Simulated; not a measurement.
The system is YbSb.

```
Yb Sb
1.0
     0.00000    2.96100    2.96100
     2.96100    0.00000    2.96100
     2.96100    2.96100    0.00000
Yb Sb
1 1
Cartesian
  0.0000 0.0000 0.0000
  2.9610 2.9610 2.9610
```

- Program: an electronic-structure code
- Task: single point
- Functional: PBE
- Potentials or basis: built-in PAW
- Cutoff: 420 eV (not typed: the program's choice for these potentials)
- k mesh: 8 × 8 × 8
- Occupations: fermi-dirac, width 0.05 eV
- Spin: collinear spin, ferromagnetic start
- Starting moments: [1.0, 0.0] μB

On this cell: pressure 9.3 GPa; largest force zero by symmetry; net moment 0.00 μB per cell; band gap on the k mesh none (metal or under the smearing width).

The same run follows on a disturbed copy (atoms moved at random, drawn with an rms of 0.05 Å):

```
Yb Sb
1.0
     0.00000    2.96100    2.96100
     2.96100    0.00000    2.96100
     2.96100    2.96100    0.00000
Yb Sb
1 1
Direct
  0.98842 0.99144 0.00680
  0.49691 0.50608 0.50259
```

Task: What changes?

Result: The energy (extrapolated to zero smearing) moves by +10.6 meV/atom; pressure 9.5 GPa; largest force 0.563 eV/Å; net moment 0.00 μB per cell; band gap on the k mesh none (metal or under the smearing width).

Forces in eV/Å, atoms in the order of the input:
```
Yb   0.226  0.092  0.508
Sb  -0.226 -0.092 -0.508
```

Stress tensor (GPa, compression positive):
```
 9.37 -0.02 -0.10
-0.02  9.28 -0.04
-0.10 -0.04  9.79
```

Caveats: spin-orbit coupling is left out, which moves the levels of the heavy elements; without U or exact exchange the f levels are misplaced, which can shift volumes; the starting moments weren't kept.

Of two timed runs behind this (PBE single point; inputs of 2 atoms), the shorter needed 5.3 s of wall time and the longer 64 s, on 2 threads of Arm Neoverse V1. Launch command: `dft run input.yaml --threads 2 --pin off --max-ram 5120MiB --backend cpu --events-out ev --progress --plain --runs-dir out`. The hosts were shared, so the times are rough. The program was a development build.
